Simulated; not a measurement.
# LaSe: all-electron results

```
La Se
1.0
     0.00000    3.02400    3.02400
     3.02400    0.00000    3.02400
     3.02400    3.02400    0.00000
La Se
1 1
Cartesian
  0.0000 0.0000 0.0000
  3.0240 3.0240 3.0240
```

Atom numbers follow the list: La1, Se2.

The cell is COD entry 1537354, as deposited and not checked against the literature; nothing was relaxed.

Spin–orbit coupling is left out, though it moves levels of the heavy atoms by tenths of an eV or more.

All numbers are computed: DFT, PBEsol, all-electron LAPW, scalar-relativistic; DFT, PBEsol, PAW with the program's default frozen-core files, scalar-relativistic.

For LAPW: a Γ-centred 7×7×7 k mesh, Fermi–Dirac smearing of 0.02 eV, basis error target 0.25 meV/atom, no spin polarisation. PAW takes a cutoff of 420 eV at this cell (files made with PBE, cores remade for this functional). The runs share mesh, smearing and spin set-up. Values come from LAPW unless marked.

| Property | Result |
| --- | --- |
| Pressure at this cell | -0.99 GPa |
| Band gap | none: with an odd electron count and no spin polarisation the bands can't all be full, a metal in this set-up (spin order or a larger cell could open a gap) |
| Density of states at the Fermi level (0.2 eV bin) | 1.73 states/eV per cell |
| Löwdin charges (with 0.06 e of the cell spilling out of the atomic basis, so their sizes and signs hang on that basis) | La1 0.19, Se2 -0.14 e |
| Bader charges (from the PAW run) | La1 +1.43, Se2 -1.43 e |
| Volume per atom | 186.6 bohr³ |

Cost: of two timed runs behind this (inputs of 2 atoms), the shorter took 13 s of wall time and the longer 24 s, on one thread of Arm Neoverse V1. Launch command: `dft run input.yaml --threads 1 --pin off --max-ram 3072MiB --backend cpu --events-out ev --progress --plain --runs-dir out`. The hosts were shared, and the program was a development build.
